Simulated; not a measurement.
## MgO: the effect of functional

Crystal: MgO.

```xyz
2
Lattice="2.8780 0.0000 0.0000 -1.4390 2.4925 0.0000 0.0000 0.0000 2.6250" Properties=species:S:1:pos:R:3 pbc="T T T"
Mg    0.0000    0.0000    0.0000
O     0.0000    1.6616    1.3125
```

Measurements of this composition are mostly on another form, of space group No. 225.

The cell isn't the ideal one: volume scaled by 0.94.

Alike in all runs:

```yaml
Program: an electronic-structure code
Task: single point
Potentials_or_basis: all-electron LAPW, scalar-relativistic
Cutoff: 309 eV (chosen from the basis error)
Basis_error_allowed: 0.001 eV/atom
k_mesh: 10 × 10 × 10
Occupations: fermi-dirac, width 0.05 eV
Spin: no spin polarisation
```

```csv
functional,gap on the mesh (eV),pressure (GPa)
LDA,?,?
PBEsol,3.40,5.3
r2SCAN,4.29,4.1
```

What does the run with functional LDA give?

gap on the mesh 3.43 eV; pressure -0.7 GPa.

A k mesh can miss the band edges.

Runs at the PBE level aren't shown here.

Wall times with 2 atoms in the input: PBEsol single point, 8.1 s; LDA single point, 8.4 s; r2SCAN single point, 9.9 s. They ran on one thread of Intel Xeon Platinum 8488C (Sapphire Rapids). Each time covers all that its run computed. The hosts were shared with other jobs. The program was a development build.
